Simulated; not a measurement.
# LiH with Cs replacing Li: field gradients at two levels of theory

Cell: a supercell of LiH (rock salt type, Fm-3m) built from a computed structure from the Materials Project (it need not be an observed phase), with the ions relaxed around the defect (PBE).

Space group Fm-3m (No. 225); a = 12.0517 Å.

```csv
site,Wyckoff,site symmetry,x,y,z
Cs,4a,m-3m,0.0000,0.0000,0.0000
Li2,48h,m.m2,0.1736,0.1736,0.0000
Li5,32f,.3m,0.3353,0.1647,0.1647
Li15,24e,4m.m,0.5000,0.5000,0.3396
H28,32f,.3m,0.1648,0.1648,0.1648
H30,24e,4m.m,0.5000,0.5000,0.2023
H32,48i,m.m2,0.5000,0.3335,0.3335
H41,4b,m-3m,0.5000,0.5000,0.5000
```

One atom of each set is listed; the run and its k-mesh use a cell of 54 atoms with edges of 8.52, 8.52, 8.52 Å.

First run. Level of theory: DFT, PBE, plane waves and PAW, scalar-relativistic, 420 eV cutoff, Γ-centred 3×3×3 k-points, Fermi–Dirac smearing 0.01 eV.

| site | V_zz (10²¹ V/m²) | η |
| --- | --- | --- |
| Cs | 0.00 | – |
| Li2 | 0.14 | 0.90 |
| Li15 | -0.15 | 0.00 |
| H28 | -0.026 | 0.00 |
| H30 | 0.41 | 0.00 |
| H32 | -0.050 | 0.88 |

Second run. The same atoms and settings, except that the functional is r2SCAN and the cutoff is 500 eV.

Q: Given the first result, estimate the second.

A: 

```json
{"site": "Cs", "V_zz": "0.00", "η": "–", "change of V_zz": "0.00"}
{"site": "Li2", "V_zz": "0.14", "η": "0.95", "change of V_zz": "0.00"}
{"site": "Li15", "V_zz": "-0.16", "η": "0.00", "change of V_zz": "-0.01"}
{"site": "H28", "V_zz": "-0.026", "η": "0.00", "change of V_zz": "0.00"}
{"site": "H30", "V_zz": "0.41", "η": "0.00", "change of V_zz": "0.00"}
{"site": "H32", "V_zz": "-0.054", "η": "0.86", "change of V_zz": "0.00"}
```

No V_zz moves by more than 0.02. Other sites with |V_zz| of 0.02 or less aren't listed.

The defect repeats with the cell of 54 atoms, so it feels its images: sites between two images don't show the values beside a lone defect, and zeros or small values of η there can come from the images' arrangement. The relaxation keeps the site symmetry m-3m of the start, so the impurity can't leave its site; a start off the site could end lower. With these PAW files V_zz is typically within 2 to 3 % of all-electron values, but misses above 10 % occur on Li.

Of two timed runs behind this (inputs of 54 atoms), the shorter needed 88 s of wall time and the longer 1.8 min, on one thread of Arm Neoverse N1. Launch command: `dft run input.yaml --threads 1 --pin off --max-ram 3072MiB --backend cpu --events-out ev --progress --plain --runs-dir out`. The hosts were shared, so the times are rough. The program was a development build.
